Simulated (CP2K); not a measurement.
Crystal: SiO2.

```xyz
9
Lattice="4.9150 0.0000 0.0000 -2.4575 4.2565 0.0000 0.0000 0.0000 5.4313" Properties=species:S:1:pos:R:3 pbc="T T T"
Si    2.3047    0.0000    1.8104
Si   -1.1523    1.9959    3.6209
Si    1.3051    2.2606    0.0000
O     2.7648    2.4969    4.7892
O     3.2374    0.6137    2.9788
O     1.3702    1.1459    1.1683
O    -1.0873    3.1105    2.4525
O     0.7800    3.6428    0.6421
O     0.3073    1.7596    4.2630
```

The cell comes from a database or a generator and needn't be the stable form of this composition.

Base run:

| Property | Result |
| --- | --- |
| Program | CP2K 2026.2 |
| Functional | PBE |
| Potentials or basis | GTH_POTENTIALS Si GTH-PBE-q4, O GTH-PBE-q6; DZVP-MOLOPT-SR-GTH basis |
| Density cutoff | 9524 eV |
| k mesh | 5 × 5 × 4 |
| Occupations | fermi-dirac, width 0.05 eV |
| Spin | no spin polarisation |

Its results: band gap on the k mesh 7.15 eV, indirect (least direct gap 7.33 eV); pressure 5.3 GPa; largest force 0.405 eV/Å.

**Question.** The run is repeated on the same cell with these changes: potentials or basis from GTH_POTENTIALS Si GTH-PBE-q4, O GTH-PBE-q6; DZVP-MOLOPT-SR-GTH basis to GTH_POTENTIALS Si GTH-PBE-q4, O GTH-PBE-q6; TZVP-MOLOPT-GTH basis; basis sets from Si DZVP-MOLOPT-SR-GTH-q4, O DZVP-MOLOPT-SR-GTH-q6 to Si TZVP-MOLOPT-GTH-q4, O TZVP-MOLOPT-GTH-q6. What comes out?

**Answer.** Band gap on the k mesh 6.12 eV, indirect (least direct gap 6.43 eV); pressure 4.4 GPa; largest force 0.214 eV/Å.

Caveats: the basis of atomic orbitals isn't converged, which shifts pressures, moduli and gaps.

Timing: of two timed runs behind this (PBE band structure; inputs of 9 atoms), the shorter needed 37 s of wall time and the longer 1.9 min, on one thread of Arm Neoverse V2. Launch command: `OMP_NUM_THREADS=1 cp2k.psmp -i sio2_bands.inp -o sio2_bands.out`. The hosts were shared with other jobs, which can slow a run.
